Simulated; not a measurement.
## PbS: the effect of functional

The system is PbS.

```
Pb S
1.0
     2.06953    1.19485    3.38145
    -2.06953    1.19485    3.38145
     0.00000   -2.38969    3.38145
Pb S
1 1
Cartesian
  0.0000 0.0000 9.9472
  0.0000 0.0000 4.8189
```

The cell is a database's computed one.

The cell isn't the ideal one: volume scaled by 0.94.

Alike in all runs:

```yaml
Program: an electronic-structure code
Task: single point
Potentials_or_basis: all-electron LAPW, scalar-relativistic
Cutoff: 187 eV (chosen from the basis error)
Basis_error_allowed: 0.001 eV/atom
k_mesh: 8 × 8 × 8
Occupations: fermi-dirac, width 0.05 eV
Spin: no spin polarisation
```

```tsv
functional	gap on the mesh (eV)	pressure (GPa)	largest force (eV/Å)
LDA	?	?	?
PBEsol	0.14	1.6	0.04
r2SCAN	0.47	4.1	0.05
```

Question: What does the run with functional LDA give?

Answer: gap on the mesh 0.13 eV; pressure -0.3 GPa; largest force 0.03 eV/Å.

Caveats: spin-orbit coupling is left out, which as a rule narrows the gap of such compounds by several tenths of an eV.

A k mesh can miss the band edges.

Runs at the PBE level aren't shown here.

Wall-clock times with 2 atoms in the input: LDA single point, 14 s; PBEsol single point, 14 s; r2SCAN single point, 18 s. They ran on one thread of Intel Xeon Platinum 8488C (Sapphire Rapids). This isn't a like-for-like benchmark. The hosts were shared, and the program was a development build.
